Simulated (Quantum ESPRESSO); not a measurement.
TaRu:

```xyz
2
Lattice="3.1870 0.0000 0.0000 0.0000 3.1870 0.0000 0.0000 0.0000 3.1870" Properties=species:S:1:pos:R:3 pbc="T T T"
Ta    1.5935    1.5935    1.5935
Ru    0.0000    0.0000    0.0000
```

| Quantity | Value |
| --- | --- |
| Program | Quantum ESPRESSO 7.5 |
| Task | single point |
| Functional | PBE |
| Potentials or basis | SSSP 1.3 efficiency PBE |
| Cutoff | 816 eV |
| Density cutoff | 5987 eV |
| k mesh | 8 × 8 × 8 |
| Occupations | fermi-dirac, width 0.05 eV |
| Spin | no spin polarisation |

On this cell: pressure -3.1 GPa; largest force zero by symmetry; band gap on the k mesh none (metal or under the smearing width).

The same run follows on a disturbed copy (atoms moved at random, drawn with an rms of 0.05 Å):

```
CELL_PARAMETERS angstrom
3.18700 0.00000 0.00000
0.00000 3.18700 0.00000
0.00000 0.00000 3.18700
ATOMIC_POSITIONS crystal
Ta 0.48425 0.49952 0.50697
Ru 0.99765 0.98340 0.00617
```

Problem. What does the disturbed cell give?

Solution. The energy (extrapolated to zero smearing) moves by +4.2 meV/atom; pressure -2.8 GPa; largest force 0.261 eV/Å; band gap on the k mesh none (metal or under the smearing width).

Forces in eV/Å, atoms in the order of the input:
```
Ta   0.168 -0.199 -0.010
Ru  -0.168  0.199  0.010
```

Stress tensor (GPa, compression positive):
```
-2.87 -0.12  0.00
-0.12 -3.00  0.01
 0.00  0.01 -2.61
```

Time and hardware: of two timed runs behind this (PBE single point; inputs of 2 atoms), the shorter took 22 s of wall time and the longer 2 min, on one thread of Arm Neoverse V2. Launch command: `OMP_NUM_THREADS=1 pw.x -in pw.in > pw.out`. The hosts were shared, so the times are rough.
